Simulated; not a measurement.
# WN2: the cost of one run

Computed with an electronic-structure code (DFT PBE+D3(BJ), scalar-relativistic, plane waves, PAW, unless a step's input says otherwise).

17 further runs of the same task are left out: 17 set aside as unsound or not needed.

**1. Starting point**

It takes space group R-3m (No. 166, trigonal). The conventional cell has a = 3.006 Å, b = 3.006 Å, c = 14.223 Å, α = 90.00°, β = 90.00°, γ = 120.00°. Around W (site symmetry -3m) lie 6 N at 2.02 Å. N (site symmetry 3m) is surrounded by 3 W at 2.02 Å.

As a file:

```
W N
1.0
     1.50294    0.86772    4.74100
    -1.50294    0.86772    4.74100
     0.00000   -1.73545    4.74100
W N
1 2
Direct
  0.00000 0.00000 0.00000
  0.26017 0.26017 0.26017
  0.73983 0.73983 0.73983
```

This cell was relaxed beforehand with the same method: volume 12.37 Å³/atom, gap on the mesh 0.11 eV.

**2. Plan of the line**

The energy is mapped over two homogeneous strains (x along [1 0 0], y along [1 2 0], z along [0 0 1] of the conventional cell).

- strain +e along x and -e along y: 7 values from −7.00 to 7.00 %
- strain +e along z and -e/2 along x and y: 7 values from −4.00 to 4.00 %

Nothing else is relaxed (fractional coordinates fixed). Energies count from the relaxed crystal. Points are written as (first, second).

**3. The run at (−7.00 %, 0.00 %)**

The input, input.yaml:

```yaml
crystal:
  lattice:
    - [1.3977354947, 0.9284642705, 4.740995577]
    - [-1.3977354947, 0.9284642705, 4.740995577]
    - [0.0, -1.8569285411, 4.740995577]
  atoms:
    - { symbol: W, position: [0.0, 0.0, 0.0] }
    - { symbol: "N", position: [0.2601709839, 0.2601709839, 0.2601709839] }
    - { symbol: "N", position: [0.7398290161, 0.7398290161, 0.7398290161] }
basis:
  ecutwfc: 520.0
kpoints:
  mp_grid: { grid: [15, 15, 15] }
hamiltonian:
  xc: pbe
  dispersion: d3bj
scf:
  occupations: { method: gaussian, width: 0.03 }
output:
  forces: true
  stress: true
  eigenvalues: true
```

Started as:

```console
dft run input.yaml --threads 1 --pin off --max-ram 2048MiB --backend cpu --events-out ev --progress --plain --runs-dir out
```

Q: Estimate wall time and peak memory on 1 thread of AMD EPYC 9R45 (Zen 5), shared host.

About 13 s, with a peak of 0.83 GiB.
